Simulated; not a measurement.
Runs of the program on TaTiCN. Symmetry: R3m, No. 160, trigonal system. Conventional cell: a = 3.093 Å, b = 3.093 Å, c = 15.254 Å, α = 90.00°, β = 90.00°, γ = 120.00°. Around Ta (site symmetry 3m) lie 3 C at 2.18 Å and 3 N at 2.23 Å. Around Ti (site symmetry 3m) lie 3 C at 2.14 Å and 3 N at 2.23 Å. N (site symmetry 3m) is surrounded by 3 Ti at 2.23 Å and 3 Ta at 2.23 Å. C (site symmetry 3m) has 3 Ti at 2.14 Å and 3 Ta at 2.18 Å as nearest neighbours. The cell comes from a database or a generator and needn't be the stable form of this composition.

```tsv
potentials or basis	cutoff (eV)	basis error allowed	pressure (GPa)	largest force (eV/Å)
all-electron PAW datasets made for the crystal	460	-	-8.9	0.11
all-electron LAPW, scalar-relativistic	322	0.002 eV/atom	-8.9	0.11
all-electron LAPW, inner shells corrected to Dirac's equation	322	0.002 eV/atom	-8.9	0.11
all-electron LAPW, non-relativistic	319	0.002 eV/atom	-0.4	(a)
```

Alike in all rows: task band structure; level PBEsol; no spin polarisation; cell as given; k mesh 10 × 10 × 10; smearing fermi-dirac 0.05 eV.

Problem. Estimate the missing entries.

Solution. (a) 0.79.

Caveats: relativity is left out, which matters for the heavier elements (some runs).

The runs don't all hold the same shells in valence.

Timing: 4 timed runs behind this (PBEsol band structure; inputs of 4 atoms) took 78 to 97 s of wall time each, on 2 threads of Arm Neoverse V1. Launch command: `dft run input.yaml --threads 2 --pin off --max-ram 8192MiB --backend cpu --events-out ev --progress --plain --runs-dir out`. The hosts were shared, and the program was a development build.
